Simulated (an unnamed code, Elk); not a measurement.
# Do two all-electron codes agree on Nb?

```
Nb
1.0
     0.00000    2.11500    2.11500
     2.11500    0.00000    2.11500
     2.11500    2.11500    0.00000
Nb
1
Direct
  0.00000 0.00000 0.00000
```

The cell is COD entry 1534903, as deposited and not checked against the literature; nothing was relaxed.

All numbers are computed: DFT, PBE, all-electron LAPW, scalar-relativistic (unnamed code); DFT, PBE, all-electron APW+lo, Dirac cores, scalar-relativistic bands (Elk 11.2.3 with local patches).

For LAPW: a Γ-centred 13×13×13 k mesh, Fermi–Dirac smearing of 0.08 eV, basis error target 0.25 meV/atom, no spin polarisation. Elk uses a Γ-centred 12×12×12 k mesh, Fermi–Dirac smearing of 0.0544 eV, R·Kmax = 8 on the mean sphere radius, lmax = 10.

Levels are in eV from the Fermi level of each run, named by the unnamed code's filling and matched by band index.

**Question.** Give the gap or its absence and band levels at some symmetry points as each program finds them.

**Answer.** Gap: none: with an odd electron count and no spin polarisation the bands can't all be full, a metal in this set-up (spin order or a larger cell could open a gap).
```json
{"quantity": "third level below zero at W (0.500, 0.250, 0.750)", "unnamed code": "-2.601", "Elk": "-2.644", "difference": "-0.043"}
{"quantity": "highest filled level at W (0.500, 0.250, 0.750)", "unnamed code": "-1.091", "Elk": "-1.131", "difference": "-0.040"}
{"quantity": "lowest empty level at W (0.500, 0.250, 0.750)", "unnamed code": "1.884", "Elk": "1.860", "difference": "-0.024"}
{"quantity": "third level below zero at L (0.500, 0.500, 0.500)", "unnamed code": "-3.781", "Elk": "-3.825", "difference": "-0.044"}
{"quantity": "highest filled level at L (0.500, 0.500, 0.500)", "unnamed code": "-0.061", "Elk": "-0.102", "difference": "-0.041"}
{"quantity": "lowest empty level at L (0.500, 0.500, 0.500)", "unnamed code": "1.359", "Elk": "1.320", "difference": "-0.039"}
{"quantity": "highest filled level at X (0.500, 0.000, 0.500)", "unnamed code": "-3.266", "Elk": "-3.307", "difference": "-0.041"}
{"quantity": "lowest empty level at X (0.500, 0.000, 0.500)", "unnamed code": "3.555", "Elk": "3.536", "difference": "-0.019"}
{"quantity": "third empty level at X (0.500, 0.000, 0.500)", "unnamed code": "5.174", "Elk": "5.140", "difference": "-0.034"}
```

**Question.** How closely do the listed levels (all under 8 eV) agree, and where least?

**Answer.** On average within 36 meV; the largest difference is 44 meV, for the third level below zero at L (0.500, 0.500, 0.500). Mesh, smearing or basis can differ between the runs, so the differences give a measure of numerical error and don't rank the programs.

Wall-clock: unnamed code, 9.4 s on one thread of Arm Neoverse V2. The hosts were shared with other jobs. The unnamed code was a development build.
